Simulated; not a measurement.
Runs of the program on Ti3In. Symmetry: Fm-3m, No. 225, cubic system. The conventional cell has a = 6.642 Å, b = 6.642 Å, c = 6.642 Å, α = 90.00°, β = 90.00°, γ = 90.00°. In (site symmetry m-3m) has 8 Ti at 2.88 Å as nearest neighbours. Ti (site symmetry -43m) is surrounded by 4 In at 2.88 Å and 4 Ti at 2.88 Å. Ti (site symmetry m-3m) has 8 Ti at 2.88 Å as nearest neighbours. The cell comes from a database or a generator and needn't be the stable form of this composition.

| task | level | cutoff (eV) | basis error allowed | pressure (GPa) |
| --- | --- | --- | --- | --- |
| single point | PBEsol | 230 | 0.001 eV/atom | -5.3 |
| band structure | r2SCAN | 213 | 0.002 eV/atom | (a) |
| band structure | PBEsol | 213 | 0.002 eV/atom | -5.3 |
| band structure | LDA | 213 | 0.002 eV/atom | -9.1 |

Alike in all rows: potentials or basis all-electron LAPW, scalar-relativistic; no spin polarisation; cell as given; k mesh 7 × 7 × 7; smearing fermi-dirac 0.05 eV.

Q: Estimate the missing entries.

A: (a) -2.2.

Not every run made on this cell is shown here.

Wall time of the runs with 4 atoms in the input: PBEsol single point, 9.3 s; LDA band structure, 22 s; PBEsol band structure, 23 s; r2SCAN band structure, 27 s. They ran on 2 threads of Arm Neoverse N1 or Arm Neoverse V2. Each time covers all that its run computed. The hosts were shared with other jobs. The program was a development build.
